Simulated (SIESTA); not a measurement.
Runs of SIESTA 5.4.2 on GaP. The structure is hexagonal, space group P6_3mc (No. 186). Conventional cell: a = 3.842 Å, b = 3.842 Å, c = 6.333 Å, α = 90.00°, β = 90.00°, γ = 120.00°. Ga (site symmetry 3m) has 4 P at 2.36 to 2.37 Å as nearest neighbours. P (site symmetry 3m) has 4 Ga at 2.36 to 2.37 Å as nearest neighbours. Measurements of this composition are mostly on another form, of space group No. 216.

```csv
task,level,potentials or basis,cell,optimiser,force tolerance,gap on the mesh (eV),pressure (GPa),relaxed volume (Å³/atom),largest force (eV/Å)
relaxation of cell and atoms,PBE,"PseudoDojo 0.4 standard (PBE files), SZ (energy shift 0.002 Ry; radii capped at 9.5 bohr)",relaxed,CG,0.02 eV/Å,1.05,0.0,(a),-
relaxation of cell and atoms,SOGGA,"PseudoDojo 0.4 standard (PBEsol files), DZP (energy shift 0.002 Ry; radii capped at 9.5 bohr)",relaxed,Broyden,0.01 eV/Å,1.22,-0.1,(b),-
band structure,APBE,"PseudoDojo 0.4 standard (PBE files), DZP (energy shift 0.002 Ry; radii capped at 9.5 bohr)",as given,-,-,1.34,4.6,-,0.02
band structure,PBE-libxc,"PseudoDojo 0.4 standard (PBE files), DZP (energy shift 0.002 Ry; radii capped at 9.5 bohr)",as given,-,-,1.30,(c),-,0.02
```

Alike in all rows: no spin polarisation; k mesh 8 × 8 × 4; smearing fermi-dirac 0.05 eV; grid cutoff 800 Ry; energy shift 0.002 Ry.

Question: Estimate the missing entries.

Answer: (a) 22.60; (b) 20.23; (c) 3.8.

Caveats: the basis of atomic orbitals isn't converged, which shifts pressures, moduli and gaps; semicore shells carry a single zeta, which can move pressures by several GPa and volumes by a few percent (some runs); the potentials were made for another functional, which shifts forces and pressure (some runs); the basis has no polarisation orbitals (some runs).

A k mesh can miss the band edges, and the runs leave out spin-orbit coupling on Ga.

Wall-clock times with 4 atoms in the input: PBE-libxc band structure, 2.6 min; APBE band structure, 2.6 min; SOGGA cell relaxation, 4.7 min; PBE cell relaxation, 5.3 min. They ran on one thread of Arm Neoverse V1 or Arm Neoverse V2. Launch command of the longest: `siesta < GaP.fdf > GaP.out 2>&1`. This isn't a like-for-like benchmark. The hosts were shared with other jobs, which can slow a run.
